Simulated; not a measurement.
A first try at a band structure of ZnS, space group P6_3mc, using the program through its Python package.

`zns_bands.py`
```python
"""Bands of ZnS along a path through the zone."""

import dft as az
from ase import Atoms
import numpy as np
import pandas as pd

params = {
    "vdw": "D4",
    "smearing": "fixed",
    "mesh": (0, 4, 4),
    "n_empty": 10,
}


def main() -> None:
    atoms = Atoms(
        ["Zn", "Zn", "S", "S"],
        scaled_positions=[
            (1 / 3, 2 / 3, 0.0),
            (2 / 3, 1 / 3, 0.5),
            (1 / 3, 2 / 3, 0.385),
            (2 / 3, 1 / 3, 0.885),
        ],
        cell=[
            (3.811, 0.0, 0.0),
            (-1.9055, 3.300423, 0.0),
            (0.0, 0.0, 6.234),
        ],
        pbc=True,
    )
    structure = az.Crystal.from_ase(atoms)

    # vertices of the path, as fractions of the reciprocal vectors
    path = [
        ("G", (0.0, 0.0, 0.0)),
        ("M", (0.5, 0.0, 0.0)),
        ("K", (0.33333, 0.33333, 0.0)),
        ("G", (0.0, 0.0, 0.0)),
        ("A", (0.0, 0.0, 0.5)),
        ("L", (0.5, 0.0, 0.5)),
        ("H", (0.33333, 0.33333, 0.5)),
        ("A", (0.0, 0.0, 0.5)),
    ]
    calc = (
        structure.calculation()
        .basis(34 * az.Ry)
        .pseudopotentials("paw")
        .functional(az.Functional.PBESOL, dispersion=params["vdw"])
        .occupations(params["smearing"])
        .kpoints(*params["mesh"])
        .band_structure([point for _, point in path], intervals=6)
        .scf(extra_bands=params["n_empty"])
        .bader_charges()
    )
    result = calc.run(threads=1, backend="cpu")
    r = result.report

    n_atoms = len(r["lattice"]["sites"])
    print("F =", round(r["free_energy_ev"], 4), "eV for", n_atoms, "atoms")
    print("E(sigma -> 0) =", round(r["energy_sigma0_ev"], 4), "eV, TS =", round(r["entropy_ts_ev"], 5), "eV")
    print("closed by", r["closed_by"], "after", r["n_iterations"], "iterations")

    basins = result.bader_charges()
    frame = pd.DataFrame([(a.symbol, a.partial_charge_e, a.basin.volume_ang3) for a in basins.atoms], columns=["atom", "charge (e)", "volume (A^3)"])
    print(frame.round(3).to_string())
    print("sum of charges", round(frame["charge (e)"].sum(), 4), " sum of volumes", round(frame["volume (A^3)"].sum(), 3))

    bands = result.band_structure()
    fermi = bands.fermi_energy_ev
    print(f"zero of the bands: {fermi:.3f} eV, the Fermi level found on the SCF mesh")
    levels = bands.channels[0].eigenvalues_ev - fermi
    filled = round(r["n_electrons"]) // 2
    valence, conduction = levels[:, filled - 1], levels[:, filled]
    print("k (fractions)              top valence  bottom conduction (eV)")
    for k, lo, hi in zip(bands.kpoints_frac, valence, conduction):
        print(f"{k[0]:7.3f} {k[1]:7.3f} {k[2]:7.3f} {lo:12.3f} {hi:13.3f}")
    print(f"on this path: least direct gap {np.min(conduction - valence):.3f} eV, least gap {conduction.min() - valence.max():.3f} eV")


if __name__ == "__main__":
    main()
```

```console
$ python zns_bands.py
Traceback (most recent call last):
  File "zns_bands.py", line 82, in <module>
    main()
    ~~~~^^
  File "zns_bands.py", line 56, in main
    result = calc.run(threads=1, backend="cpu")
  ...
dft.RefusalError: invalid value for `kpoints.mp_grid.grid`: each dimension must be in 1..=255
```
(Library frames cut from the traceback.)

Why does it end like this?

The fault: a mesh division is zero. Mended:

```diff
--- before
+++ after
@@ -10,3 +10,3 @@
     "smearing": "fixed",
-    "mesh": (0, 4, 4),
+    "mesh": (6, 6, 4),
     "n_empty": 10,
@@ -50,3 +50,3 @@
         .occupations(params["smearing"])
-        .kpoints(*params["mesh"])
+        .kpoints(*params["mesh"], center="gamma")
         .band_structure([point for _, point in path], intervals=6)
```

With that change:

Running `python zns_bands.py` prints:
```text
F = -8335.5513 eV for 4 atoms
E(sigma -> 0) = -8335.5513 eV, TS = 0.0 eV
closed by deck_thresholds after 7 iterations
  atom  charge (e)  volume (A^3)
0   Zn       0.865        13.734
1   Zn       0.865        13.734
2    S      -0.865        25.472
3    S      -0.865        25.471
sum of charges -0.0  sum of volumes 78.411
zero of the bands: 5.767 eV, the Fermi level found on the SCF mesh
k (fractions)              top valence  bottom conduction (eV)
  0.000   0.000   0.000        0.000         2.110
  0.083   0.000   0.000       -0.058         2.543
  0.167   0.000   0.000       -0.238         3.274
  0.250   0.000   0.000       -0.518         3.835
  0.333   0.000   0.000       -0.760         3.701
  0.417   0.000   0.000       -0.932         3.534
  0.500   0.000   0.000       -0.994         3.478
  0.472   0.056   0.000       -1.091         3.644
  0.444   0.111   0.000       -1.341         4.098
  0.417   0.167   0.000       -1.639         4.634
  0.389   0.222   0.000       -1.844         4.476
  0.361   0.278   0.000       -2.029         4.346
  0.333   0.333   0.000       -2.249         4.297
  0.278   0.278   0.000       -1.738         4.500
  0.222   0.222   0.000       -1.190         4.949
  0.167   0.167   0.000       -0.692         4.335
  0.111   0.111   0.000       -0.310         3.541
  0.056   0.056   0.000       -0.077         2.657
  0.000   0.000   0.000        0.000         2.110
  0.000   0.000   0.083       -0.028         2.269
  0.000   0.000   0.167       -0.075         2.626
  0.000   0.000   0.250       -0.148         3.011
  0.000   0.000   0.333       -0.241         3.157
  0.000   0.000   0.417       -0.348         3.285
  0.000   0.000   0.500       -0.460         3.393
  0.083   0.000   0.500       -0.558         3.747
  0.167   0.000   0.500       -0.809         4.292
  0.250   0.000   0.500       -1.122         4.177
  0.333   0.000   0.500       -1.411         3.818
  0.417   0.000   0.500       -1.593         3.564
  0.500   0.000   0.500       -1.551         3.475
  0.472   0.056   0.500       -1.474         3.581
  0.444   0.111   0.500       -1.402         3.834
  0.417   0.167   0.500       -1.350         4.098
  0.389   0.222   0.500       -1.308         4.289
  0.361   0.278   0.500       -1.278         4.392
  0.333   0.333   0.500       -1.267         4.420
  0.278   0.278   0.500       -1.320         4.390
  0.222   0.222   0.500       -1.460         4.461
  0.167   0.167   0.500       -1.510         4.658
  0.111   0.111   0.500       -0.994         4.601
  0.056   0.056   0.500       -0.596         3.849
  0.000   0.000   0.500       -0.460         3.393
on this path: least direct gap 2.110 eV, least gap 2.110 eV
```

Reading the output:
- Absolute energies stand on the zero of these potentials, so only differences at equal settings mean something. A total without «per atom» is that of the cell as typed.
- Semilocal gaps usually lie well under measured ones.
- The Fermi level of a run with fixed occupations marks the highest occupied state on its mesh, not mid-gap.
- Bader volumes count only the part of each basin above a small density, so their sum can fall short of the cell.
- The starting cell is as deposited in a crystallographic database; the results hold for this polymorph, which needn't be the stable one.
- Levels are Kohn-Sham eigenvalues on this mesh.
- Hardware and time: 47 s on 1 thread of Intel(R) Xeon(R) Processor @ 2.30GHz, with other jobs on the host, peak memory 0.55 GiB.
